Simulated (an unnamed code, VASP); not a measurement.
One calculation of HCl, two programs

INCAR

```
  PREC = Accurate
  ENCUT = 520
  EDIFF = 1E-7
  ISMEAR = 0
  SIGMA = 0.1
  LREAL = False
  LASPH = True
  NELM = 100
  ALGO = Normal
  ISIF = 2
  LWAVE = False
  LCHARG = False
  NBANDS = 11
```

Contents of KPOINTS:

```
Automatic mesh
0
Gamma
  6 6 6
```

The input POSCAR:

```
HCl
1.0
   -2.1253690000      2.8741810000      2.1719040000
    2.1253690000     -2.8741810000      2.1719040000
    2.1253690000      2.8741810000     -2.1719040000
H Cl
1 1
Direct
    0.6865240000      0.6865240000      0.0000000000
    0.9814760000      0.9814760000      0.0000000000
```

Input for the unnamed code:

```yaml
crystal:
  lattice:
    - [-2.125369, 2.874181, 2.171904]
    - [2.125369, -2.874181, 2.171904]
    - [2.125369, 2.874181, -2.171904]
  atoms:
    - { symbol: H, position: [0.686524, 0.686524, 0.0] }
    - { symbol: Cl, position: [0.981476, 0.981476, 0.0] }
basis:
  ecutwfc: 420
kpoints:
  mp_grid: { grid: [6, 6, 6] }
hamiltonian:
  xc: lda
scf:
  occupations: { method: gaussian, width: 0.1 }
output:
  forces: true
  stress: true
  eigenvalues: true
```

The cell comes from a database or a generator and needn't be the stable form of this composition.

Alike in both runs: task single point; functional LDA; k mesh 6 × 6 × 6; occupations gaussian, width 0.1 eV; no spin polarisation.

|  | VASP | unnamed code |
| --- | --- | --- |
| version | VASP 6.6.1 | unnamed code |
| potentials or method | VASP PAW LDA potentials, release 64 (H, Cl) | scalar-relativistic, plane waves, PAW |
| plane-wave cutoff (eV) | 520 | 420 |
| valence electrons in the cell | 8 | 8 |

```tsv
	VASP	unnamed code	unnamed code less VASP
gap on the k mesh at the Fermi level (eV)	4.82	4.80	-0.022
least direct gap on the mesh (eV)	4.82	4.80	-0.022
pressure (GPa)	-0.4	-0.2	+0.20
largest component of the traceless stress (GPa)	1.18	1.44	+0.256
rms of the force components (eV/Å)	0.215	0.273	+0.0575
```

Atom by atom the forces differ by 0.058 eV/Å (rms over components).

A k mesh can miss the band edges. As with any semilocal functional, this LDA gap is likely too small.
